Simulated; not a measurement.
# ZnO: the cost of one run

Program: an electronic-structure code. Level of theory: DFT PBE, scalar-relativistic, plane waves, PAW. These are calculated values, not measurements.

**1. The starting structure**

It takes space group P6_3mc (No. 186, hexagonal). The conventional cell has a = 3.249 Å, b = 3.249 Å, c = 5.204 Å, α = 90.00°, β = 90.00°, γ = 120.00°. Zn (site symmetry 3m) is surrounded by 4 O at 1.97 to 1.99 Å. Around O (site symmetry 3m) lie 4 Zn at 1.97 to 1.99 Å.

Structure file:

```cif
data_structure
_symmetry_space_group_name_H-M 'P 1'
_symmetry_Int_Tables_number 1
_cell_length_a 6.1350
_cell_length_b 6.1350
_cell_length_c 6.4988
_cell_angle_alpha 105.357
_cell_angle_beta 105.357
_cell_angle_gamma 116.036
_cell_volume 190.33
loop_
_atom_site_label
_atom_site_type_symbol
_atom_site_fract_x
_atom_site_fract_y
_atom_site_fract_z
_atom_site_occupancy
Zn1 Zn 0.16667 0.16667 0.33333 1
Zn2 Zn 0.16667 0.16667 0.83333 1
Zn3 Zn 0.66667 0.66667 0.33333 1
Zn4 Zn 0.66667 0.66667 0.83333 1
Zn5 Zn 0.08333 0.58333 0.66667 1
Zn6 Zn 0.08333 0.58333 0.16667 1
Zn7 Zn 0.58333 0.08333 0.66667 1
Zn8 Zn 0.58333 0.08333 0.16667 1
O1 O 0.97562 0.35772 0.33333 1
O2 O 0.97562 0.35772 0.83333 1
O3 O 0.47562 0.85772 0.33333 1
O4 O 0.47562 0.85772 0.83333 1
O5 O 0.89228 0.77438 0.66667 1
O6 O 0.89228 0.77438 0.16667 1
O7 O 0.39228 0.27438 0.66667 1
O8 O 0.39228 0.27438 0.16667 1
```

No relaxation comes first: the listed cell is the starting point.

**2. The perfect supercell on the trajectory's mesh**

input.yaml reads:

```yaml
crystal:
  lattice:
    - [1.624699362, 2.8140618419, -5.2038]
    - [1.624699362, 2.8140618419, 5.2038]
    - [3.2493987238, -5.6281236839, 0.0]
  atoms:
    - { symbol: Zn, position: [0.1666666667, 0.1666666667, 0.3333333333] }
    - { symbol: Zn, position: [0.1666666667, 0.1666666667, 0.8333333333] }
    - { symbol: Zn, position: [0.6666666667, 0.6666666667, 0.3333333333] }
    - { symbol: Zn, position: [0.6666666667, 0.6666666667, 0.8333333333] }
    - { symbol: Zn, position: [0.0833333333, 0.5833333333, 0.6666666667] }
    - { symbol: Zn, position: [0.0833333333, 0.5833333333, 0.1666666667] }
    - { symbol: Zn, position: [0.5833333333, 0.0833333333, 0.6666666667] }
    - { symbol: Zn, position: [0.5833333333, 0.0833333333, 0.1666666667] }
    - { symbol: O, position: [0.9756166667, 0.3577166667, 0.3333333333] }
    - { symbol: O, position: [0.9756166667, 0.3577166667, 0.8333333333] }
    - { symbol: O, position: [0.4756166667, 0.8577166667, 0.3333333333] }
    - { symbol: O, position: [0.4756166667, 0.8577166667, 0.8333333333] }
    - { symbol: O, position: [0.8922833333, 0.7743833333, 0.6666666667] }
    - { symbol: O, position: [0.8922833333, 0.7743833333, 0.1666666667] }
    - { symbol: O, position: [0.3922833333, 0.2743833333, 0.6666666667] }
    - { symbol: O, position: [0.3922833333, 0.2743833333, 0.1666666667] }
  symmetry: { detect: false }
basis:
  ecutwfc: 420
kpoints:
  mp_grid: { grid: [2, 2, 2], shift: [0.5, 0.5, 0.5] }
hamiltonian:
  xc: pbe
scf:
  occupations: { method: gaussian, width: 0.1 }
output:
  forces: true
  stress: true
  eigenvalues: true
```

Command:

```console
$ dft run input.yaml --threads 4 --pin off --max-ram 5120MiB --backend cpu --events-out ev --progress --plain --runs-dir out
```

**Question.** How long does this run take on 4 threads of Intel Xeon Platinum 8488C (Sapphire Rapids), shared host, and how much memory does it need?

About 1.3 s, with a peak of 0.62 GiB.
